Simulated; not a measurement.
**Does AlGa3N4 in Pm form from AlN and GaN?**

Plane-wave DFT with scalar-relativistic PAW potentials, cutoff 420 eV, Γ-centred meshes chosen by cell and gap, Gaussian smearing with energies taken to zero width. Every cell was relaxed (cell and atoms) in a run of its own, within the symmetry of its start. Functional: PBE.

The ternary relaxed to Pm, 8 atoms in the computed cell, a = 5.194 Å, b = 3.195 Å, c = 5.532 Å, β = 90.0°; sites (symmetry × multiplicity) Al m × 1, Ga m × 1 + m × 1 + m × 1, N m × 1 + m × 1 + m × 1 + m × 1.

Total energies hold large constants for each element; a whole number of eV per atom of each element is taken off below, which cancels in a balanced reaction.

| compound | lowest structure computed | structures tried | V (Å³/atom) | gap on mesh (eV) | E (eV per formula unit, common shift removed) |
| --- | --- | --- | --- | --- | --- |
| AlGa3N4 | Pm | 4 | 11.48 | 2.21 | -4.9730 |
| AlN | P6_3mc | 4 | 10.65 | 4.03 | -2.2540 |
| GaN | P6_3mc | 8 | 11.76 | 1.71 | -0.9188 |

Q: Balance the reaction and work out its energy at 0 K.

A: The balance is AlN + 3 GaN → AlGa3N4. ΔE = 0.037 eV per formula unit, 4.7 meV/atom, and the volume changes by 0.0 %. This form of the ternary lies above these binaries, so at 0 K it is at best metastable, by at least this much: a few tens of meV per atom are within reach of entropy at synthesis temperatures (k_BT is 86 meV at 1000 K), though mixing entropy favours a disordered solid solution, not this ordered cell. Against the elements it is bound by 0.67 eV/atom, many times the size of this reaction energy: the binaries together are bound more strongly still, and stability is decided by the small difference. A lower form of a binary that wasn't tried would raise the value, and a lower form of the ternary would lower it.

Timing: 6 timed runs behind this took 1.9 to 53 s of wall time each (median 17 s), on 1 to 4 threads of various AMD EPYC and Intel Xeon processors (where recorded). Launch command of the longest: `dft run input.yaml --threads 4 --pin off --max-ram 10240MiB --backend cpu --events-out ev --progress --plain --runs-dir out`. Some hosts were shared, so the times are rough. The program was a development build.
